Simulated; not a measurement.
The system is Cu3Sn.

```
Sn Cu
1.0
     0.00000    3.08303    3.08303
     3.08303    0.00000    3.08303
     3.08303    3.08303    0.00000
Sn Cu
1 3
Cartesian
  0.0000 0.0000 0.0000
  1.5415 1.5415 1.5415
  4.6245 4.6245 4.6245
  3.0830 3.0830 3.0830
```

The cell comes from a database or a generator and needn't be the stable form of this composition.

```yaml
Program: an electronic-structure code
Task: single point
Functional: PBEsol
Potentials_or_basis: all-electron LAPW, scalar-relativistic
Cutoff: 277 eV (chosen from the basis error)
Basis_error_allowed: 0.001 eV/atom
k_mesh: 8 × 8 × 8
Occupations: fermi-dirac, width 0.05 eV
Spin: no spin polarisation
```

On this cell: pressure -6.1 GPa; largest force zero by symmetry; band gap on the k mesh none (metal or under the smearing width).

The same run follows on a disturbed copy (atoms moved at random, drawn with an rms of 0.05 Å):

```
Sn Cu
1.0
     0.00000    3.08303    3.08303
     3.08303    0.00000    3.08303
     3.08303    3.08303    0.00000
Sn Cu
1 3
Direct
  0.00464 0.98520 0.01390
  0.26398 0.23585 0.25212
  0.75773 0.75408 0.73869
  0.49784 0.49050 0.49727
```

Task: What does the disturbed cell give?

Result: The energy (extrapolated to zero smearing) moves by +5.5 meV/atom; pressure -5.8 GPa; largest force 0.441 eV/Å; band gap on the k mesh none (metal or under the smearing width).

Forces on the atoms (eV/Å):
```
Sn  -0.217 -0.247  0.294
Cu   0.076 -0.014 -0.132
Cu   0.106  0.185 -0.251
Cu   0.036  0.076  0.089
```

Stress tensor (GPa, compression positive):
```
-5.74  0.35 -0.54
 0.35 -5.72  0.00
-0.54  0.00 -5.86
```

Time and hardware: of two timed runs behind this (PBEsol single point; inputs of 4 atoms), the shorter took 15 s of wall time and the longer 4.4 min, on 2 threads of Arm Neoverse V2. Launch command: `dft run input.yaml --threads 2 --pin off --max-ram 8192MiB --backend cpu --events-out ev --progress --plain --runs-dir out`. The hosts were shared, so the times are rough. The program was a development build.
